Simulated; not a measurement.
A plane-wave DFT run (scalar-relativistic PAW potentials unless the input names others): input and command.

```yaml
crystal:
  lattice:
    - [3.8876224214, 0.0, 0.0]
    - [-1.9438112107, 3.3667797772, 0.0]
    - [0.0, 0.0, 6.3808424297]
  atoms:
    - { symbol: Al, position: [0.3333333333, 0.6666666667, 4.68389e-05] }
    - { symbol: Al, position: [0.6666666667, 0.3333333333, 0.5000468389] }
    - { symbol: P, position: [0.3333333333, 0.6666666667, 0.3749531611] }
    - { symbol: P, position: [0.6666666667, 0.3333333333, 0.8749531611] }
basis:
  ecutwfc: 420
kpoints:
  mp_grid: { grid: [12, 12, 4] }
hamiltonian:
  xc: pbe
scf:
  occupations: { method: fixed }
  max_iter: 80
output:
  forces: true
  eigenvalues: true
  stress: true
```

```bash
dft run input.yaml --threads 1 --pin off --max-ram 2560MiB --backend cpu --events-out ev --progress --plain --runs-dir out
```

Abridged log:
```
Pseudopotentials: kind: paw
Pseudopotential: Al, paw, valence charge 3, recommended cutoff 420 eV (normal)
Pseudopotential: P, paw, valence charge 5, recommended cutoff 420 eV (normal)
Functional definition: PBE
Crystal: 4 atoms, lattice volume = 83.517 Å³
Basis set: ecut = 420 eV, 1665 PW (Γ), exchange–correlation on 54×54×90 points (8 copies of the dense FFT grid, shifted against one another)
Bands: 12, of which v1, the nominal top of the filled ones, is band 8 counted from 1 (7 counted from 0)
Symmetry: 12 space group operations
Space group: P63mc (ITA 186), of the structure as read, at distance tolerance 4.4e-5 Å
k-points: 57 of 576 (time reversal used)
Initial density: superposition of atomic densities (neutral atoms: chi_scale 0, normalization atom), corrected by the library's trained network
Initial wavefunctions: pseudopotential atomic-orbital guess
Functional: x = pbe(κ = 0.804, μ = 0.21951497), c = pbe(β = 0.06672455)
SCF iter   1: F=—  HF=-2588.873370 eV  |F-HF|=—  |Δ(HF+E_count)|=         —  Δρ=1.20e-3  dr2=1.92e-3  ethr=1.77e-3  ⟨swp⟩=5.6  Hψ=4377  notcnv=0  defer=98
SCF iter   2: F=—  HF=-2588.872952 eV  |F-HF|=—  |Δ(HF+E_count)|=   4.18e-4  Δρ=3.75e-4  dr2=7.75e-5  ethr=1.20e-5  ⟨swp⟩=3.1  Hψ=1798  notcnv=0  defer=112
SCF iter   3: F=—  HF=-2588.872989 eV  |F-HF|=—  |Δ(HF+E_count)|=   3.73e-5  Δρ=1.74e-4  dr2=1.68e-5  ethr=4.84e-7  ⟨swp⟩=2.5  Hψ=1123  notcnv=0  defer=111
SCF iter   4: F=—  HF=-2588.873022 eV  |F-HF|=—  |Δ(HF+E_count)|=   3.34e-5  Δρ=1.46e-5  dr2=1.28e-7  ethr=1.05e-7  ⟨swp⟩=2.1  Hψ=1107  notcnv=0  defer=113
SCF iter   5: F=-2588.873023 eV  HF=-2588.873023 eV  |F-HF|=1.06e-8  |Δ(HF+E_count)|=   1.88e-7  Δρ=3.82e-6  dr2=8.28e-9  ethr=8.01e-10  ⟨swp⟩=2.1  Hψ=1151  notcnv=0  defer=113
SCF iter   6: F=-2588.873023 eV  HF=-2588.873023 eV  |F-HF|=2.20e-10  |Δ(HF+E_count)|=   1.26e-8  Δρ=4.27e-7  dr2=1.05e-10  ethr=5.17e-11  ⟨swp⟩=8.3  Hψ=4968  notcnv=0
SCF 1 converged in 6 iterations: F = -2588.873023 eV  dr2 = 1.05e-10
SCF converged after 6 iterations
Free energy (F): -2588.873023 eV
Harris-Foulkes:  -2588.873023 eV  (|F-HF|=2.20e-10)
Internal energy: -2588.873023 eV  (E = F + TS)
E sigma→0 (E₀):  -2588.873023 eV
Fermi energy:    4.896441 eV
--- Forces (eV/Å), atoms counted from 1 ---
  atom   1  Al     0.00000000     0.00000000     0.00046550
  atom   2  Al     0.00000000     0.00000000     0.00046550
  atom   3  P      0.00000000     0.00000000    -0.00047015
  atom   4  P      0.00000000     0.00000000    -0.00047015
--- Stress (GPa, compression-positive) ---
        0.016023       0.000000       0.000000
        0.000000       0.016023       0.000000
        0.000000       0.000000       0.022613
  P = ⅓ Tr σ = 0.0182 GPa (0.182 kbar)
```

One setting here is unusual or wrong in general: fixed occupations typed without regard to the gap (scf.occupations: {"method": "gaussian", "width": 0.05} → {"method": "fixed"}). For this cell it did little harm to the result: the run converged in 6 SCF iterations (reference: 6) with an energy at zero smearing within 0.01 meV/atom of the reference's, pressure 0.02 GPa, largest force 0.000 eV/Å, gap on the mesh 1.96 eV. A reference run from the same start on usual settings converged with pressure 0.02 GPa, largest force 0.000 eV/Å, gap on the mesh 1.96 eV.

The run took 5.6 s on 1 thread of Intel(R) Xeon(R) Platinum 8488C (Sapphire Rapids), on a shared host, peak memory 0.41 GiB.